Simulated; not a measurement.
**Equilibrium volume of HgPt by functional**

```
CELL_PARAMETERS angstrom
3.02366 0.00000 0.00000
0.00000 3.02366 0.00000
0.00000 0.00000 3.98766
ATOMIC_POSITIONS crystal
Hg 0.00000 0.00000 0.00000
Pt 0.50000 0.50000 0.50000
```

The cell is the one relaxed in the Materials Project (mp-623), not relaxed further here; entries there can be hypothetical.

No spin–orbit coupling, which matters for the heavy atoms here.

All-electron LAPW, scalar-relativistic.

The runs use a Γ-centred 12×12×9 k mesh, Fermi–Dirac smearing of 0.05 eV, basis error target 1 meV/atom, no spin polarisation.

With PBE, a Birch–Murnaghan fit over five volumes gives V0 = 18.06 Å³/atom, B0 = 145.4 GPa and B0′ = 5.88. At the listed cell (18.23 Å³/atom) the functionals give these pressures:

```json
{"functional": "PBE", "P (GPa)": "-1.35"}
{"functional": "LDA", "P (GPa)": "-13.15"}
{"functional": "PBEsol", "P (GPa)": "-9.12"}
{"functional": "r²SCAN", "P (GPa)": "-5.25"}
```

Task: Taking the stiffness at this cell, B = B0 + B0′P = 137.5 GPa, to hold for all functionals, estimate each one's zero-pressure volume for this shape.

Result: Murnaghan's form from the cell, V0 = V (1 − B0′P/B)^(−1/B0′), gives PBEsol 17.24, r²SCAN 17.61 Å³/atom, against 18.06 for PBE; in length, PBEsol -1.5 %, r²SCAN -0.8 % from PBE. Each functional's own stiffness differs, by 20 to 30 % at times, and the shifts of volume are uncertain by as much. LDA lies too far from zero pressure for this estimate.

Run times: 8 timed runs behind this (inputs of 2 atoms) took 30 s to 2.3 min of wall time each (median 38 s), on one thread of Arm Neoverse N1 or Intel Xeon 6975P-C (Granite Rapids). Launch command: `dft run input.yaml --threads 1 --pin off --max-ram 2048MiB --backend cpu --events-out ev --progress --plain --runs-dir out`. The hosts were shared with other jobs. The program was a development build.
